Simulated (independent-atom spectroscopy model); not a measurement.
**Ba₂LiOsO₆: microprobe k-ratios**

Material: Ba₂LiOsO₆, density 7.085 g/cm³ (from a cell in the Crystallography Open Database). Simulated microprobe data: single-scattering Monte Carlo (8000 tracks, Dirac elastic cross sections, Joy-Luo stopping), k-ratios against notional pure-element standards, absorption on the way out, no fluorescence or Coster-Kronig feeding. H to Be give no line. Absorption of lines under 1 keV comes from tables that are poor there, so their k-ratios are uncertain by tens of per cent; lines near an edge of the matrix are ill-defined too.

Input settings:

```yaml
task: "epma"
elements: ["Ba", "Li", "Os", "O"]
counts: [2, 1, 1, 6]
density: 7.085   # g/cm^3
beam_energy: 15.0   # keV
take_off_angle: 40   # deg
```

Beam 15 keV at normal incidence, take-off angle 40°.

```
 line  mass share (%)  k-ratio  k / mass fraction  escaping fraction  mean depth (nm)
Ba Lα            48.4    0.437               0.90               0.91              210
Os Mα            33.5    0.257               0.77               0.65              250
 O Kα            16.9    0.109               0.64               0.31              280
```

Run: 0.59 s of CPU time on 1 thread of Intel(R) Xeon(R) Processor @ 2.60GHz (shared host), peak memory 0.87 GiB. The time includes the standards where they had not yet been cached.
